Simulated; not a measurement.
## Notes on a calculation: Li₃Sb

The computed numbers are results of PBE, scalar-relativistic (no spin polarisation) in a plane-wave PAW code at 420 eV, Γ-centred 10×10×10 mesh, 0.05 eV Gaussian smearing. The datasets are the program's generated set soft_2.

The chain of runs began from a cell as deposited in COD, expanded in volume.

Starting cell:

```
CELL_PARAMETERS angstrom
0.00000 3.29040 3.29040
3.29040 0.00000 3.29040
3.29040 3.29040 0.00000
ATOMIC_POSITIONS crystal
Li 0.50000 0.50000 0.50000
Li 0.25000 0.25000 0.25000
Li 0.75000 0.75000 0.75000
Sb 0.00000 0.00000 0.00000
```

The first steps of the search for zero pressure:

| run | level | k-mesh | kind | V (Å³/atom) | P (GPa) | gap on the mesh (eV) |
| --- | --- | --- | --- | --- | --- | --- |
| 1 | PBE | 10×10×10 | fixed cell | 17.81 | -0.4 | 0.71 |

(1) At which volume does PBE reach zero pressure?

Answer:

(1) 17.56 Å³/atom, about 1.4 % under the start.

The steps that followed:

| run | level | k-mesh | kind | V (Å³/atom) | P (GPa) | E − E(final) (meV/atom) | gap on the mesh (eV) |
| --- | --- | --- | --- | --- | --- | --- | --- |
| 2 | PBE | 10×10×10 | fixed cell | 17.74 | -0.3 | 0.2 | 0.71 |
| 3 | PBE | 10×10×10 | fixed cell | 17.56 | 0.0 | 0.0 | 0.72 |

Cell and atoms are those of this level's equilibrium.

The final structure (symmetry read at 0.01 Å). The structure is cubic, space group Fm-3m (No. 225). Conventional cell: a = 6.550 Å, b = 6.550 Å, c = 6.550 Å, α = 90.00°, β = 90.00°, γ = 90.00°. Around Li (site symmetry m-3m) lie 8 Li at 2.84 Å. Li (site symmetry -43m) is surrounded by 4 Li at 2.84 Å and 4 Sb at 2.84 Å. Sb (site symmetry m-3m) has 8 Li at 2.84 Å as nearest neighbours. (Neighbours are counted to 15 % beyond the shortest distance.)

```tsv
atom	site	symmetry	x	y	z
Li	4b	m-3m	0.5000	0.0000	0.0000
Li	8c	-43m	0.2500	0.7500	0.7500
Sb	4a	m-3m	0.0000	0.0000	0.0000
```

At the final geometry the gap, band path included, is 0.71 eV. The equation of state gives B0 = 32 GPa and B0′ = 3.9. Against the elements' standard states, run alike and uncorrected, the formation energy is -0.64 eV/atom. 

**What lies behind the numbers.**

Bader charges against formal ones: Li +0.84 (+1), Sb −2.51 (−3). The cations give up 84 % of the formal charge; Bader charges stay under formal ones because the anions' density reaches into the cations' basins, though a share this high marks a strongly ionic bond.

Semilocal functionals underestimate band gaps, commonly by a third or more. These numbers lack spin–orbit coupling.

Time and hardware: 8 of the runs behind this (PBE single point; inputs of 4 atoms) took 0.91 to 9.2 s of wall time each (median 1 s), on 4 threads of Arm Neoverse V2. Launch command: `dft run input.yaml --threads 4 --pin off --max-ram 7168MiB --backend cpu --events-out ev --progress --plain --runs-dir out`. The hosts were shared with other jobs. The program was a development build.
